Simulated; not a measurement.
**YbSb2 (Cmcm): equation of state**

An exercise on one series of results from a longer session: the logs are not shown, and one member is left open.

Program: an electronic-structure code. Level of theory: DFT r²SCAN, scalar-relativistic, plane waves, PAW. These are calculated values, not measurements.

## The starting structure

The structure is orthorhombic, space group Cmcm (No. 63). The conventional cell has a = 4.501 Å, b = 16.822 Å, c = 4.281 Å, α = 90.00°, β = 90.00°, γ = 90.00°. Around Yb (site symmetry m2m) lie 10 Sb at 3.19 to 3.61 Å. Sb (site symmetry m2m) is surrounded by 2 Sb at 2.99 Å and 4 Yb at 3.19 Å. Sb (site symmetry m2m) has 4 Sb at 3.11 Å and 4 Yb at 3.27 Å as nearest neighbours.

As a file:

```cif
data_structure
_symmetry_space_group_name_H-M 'P 1'
_symmetry_Int_Tables_number 1
_cell_length_a 8.7067
_cell_length_b 8.7067
_cell_length_c 4.2807
_cell_angle_alpha 90.000
_cell_angle_beta 90.000
_cell_angle_gamma 150.039
_cell_volume 162.06
loop_
_atom_site_label
_atom_site_type_symbol
_atom_site_fract_x
_atom_site_fract_y
_atom_site_fract_z
_atom_site_occupancy
Yb1 Yb 0.89397 0.10603 0.75000 1
Yb2 Yb 0.10603 0.89397 0.25000 1
Sb1 Sb 0.56207 0.43793 0.75000 1
Sb2 Sb 0.43793 0.56207 0.25000 1
Sb3 Sb 0.25320 0.74680 0.75000 1
Sb4 Sb 0.74680 0.25320 0.25000 1
```

This cell comes from an earlier session at r²SCAN: 27.010 Å³/atom at 0.01 GPa, on a 10×10×10 mesh.

Volume factors to run: 0.980, 1.020, 0.960, 1.040.

The first run:

input.yaml

```yaml
crystal:
  lattice:
    - [2.2354782054, -8.3543960017, 0.0]
    - [2.2354782054, 8.3543960017, 0.0]
    - [0.0, 0.0, 4.2519753344]
  atoms:
    - { symbol: Yb, position: [0.8939718012, 0.1060281988, 0.75] }
    - { symbol: Yb, position: [0.1060281988, 0.8939718012, 0.25] }
    - { symbol: Sb, position: [0.5620714769, 0.4379285231, 0.75] }
    - { symbol: Sb, position: [0.4379285231, 0.5620714769, 0.25] }
    - { symbol: Sb, position: [0.2532043599, 0.7467956401, 0.75] }
    - { symbol: Sb, position: [0.7467956401, 0.2532043599, 0.25] }
basis:
  ecutwfc: 500
  ecutrho_ratio: 4
kpoints:
  mp_grid: { grid: [10, 10, 10] }
hamiltonian:
  xc: r2scan
scf:
  occupations: { method: gaussian, width: 0.05 }
output:
  forces: true
  stress: true
  eigenvalues: true
relax:
  f_tol: 0.01
  max_steps: 40
  cell: { stress_tol: 0.1, fix: [volume] }
```

Launch:

```console
dft run input.yaml --threads 8 --pin off --max-ram 22528MiB --backend cpu --events-out ev --progress --plain --runs-dir out
```

Steps of the session up to this table: Volume × 0.980; At 1.020 of the relaxed volume; Volume × 0.960; Volume × 1.040.

One of the session's tables, all rows but one given; the rest of the session is left out.

It belongs to the step «The fit». 

| volume (Å³/atom) | energy (meV/atom) | pressure (GPa) |
| --- | --- | --- |
| 25.930 | 6.98 | 2.17 |
| 26.470 | 1.65 | 1.02 |
| 27.010 | 0.00 | 0.01 |
| 27.550 | ? | ? |
| 28.091 | 6.04 | -1.71 |

Estimate the missing values for volume (Å³/atom) = 27.550.

Worked estimate for «energy (meV/atom)». A straight line through the neighbours (27.010, 0.00) and (28.091, 6.04) gives 0.00 + (6.04 − 0.00) × (27.550 − 27.010) / (28.091 − 27.010) = 3.02; a parabola fitted to 3 rows on both sides gives 1.46.

As computed: energy (meV/atom): 1.59; pressure (GPa): -0.92. In «energy (meV/atom)» the line misses by +1.43 and the parabola by -0.13.

Wall time of the runs with 6 atoms in the input, where recorded: r2SCAN single point, 2 min; r2SCAN fixed-volume relaxation (4 runs), 2.1 to 2.3 min each. They ran on 8 threads of Intel Xeon Platinum 8259CL (Skylake/Cascade Lake). This isn't a like-for-like benchmark. The hosts were shared, so the times are rough. The program was a development build.
